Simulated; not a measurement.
Crystal: AlAs.

```
As Al
1.0
     0.00000    2.83040    2.83040
     2.83040    0.00000    2.83040
     2.83040    2.83040    0.00000
As Al
1 1
Direct
  0.75000 0.75000 0.75000
  0.00000 0.00000 0.00000
```

Base run:

| Property | Result |
| --- | --- |
| Program | unnamed code |
| Functional | r2SCANh |
| Potentials or basis | built-in PAW |
| Cutoff | 500 eV (not typed: the program's choice for these potentials) |
| k mesh | 5 × 5 × 5 |
| Occupations | fermi-dirac, width 0.05 eV |
| Spin | no spin polarisation |

Its results: band gap on the k mesh 2.48 eV, indirect (least direct gap 3.20 eV); pressure 0.4 GPa.

Q: The run is repeated on the same cell with these changes: functional from r2SCANh to wPBEh; cutoff from 500 eV (not typed: the program's choice for these potentials) to 420 eV (not typed: the program's choice for these potentials). What comes out?

A: Band gap on the k mesh 2.32 eV, indirect (least direct gap 2.92 eV); pressure 1.4 GPa.

Caveats: the k mesh misses the band edges, so the gap on the mesh is wider than the one along the path; the PAW data sets come from PBE, with cores solved anew for the run's functional, which leaves a small shift of forces and pressure; the thresholds are loose for stress.

Wall time of the runs with 2 atoms in the input: wPBEh band structure, 1.9 min; r2SCANh band structure, 2.2 min. They ran on 2 threads of Arm Neoverse V2. Launch command: `dft run input.yaml --threads 2 --pin off --max-ram 5632MiB --backend cpu --events-out ev --progress --plain --runs-dir out`. This isn't a like-for-like benchmark. The hosts were shared with other jobs. The program was a development build.
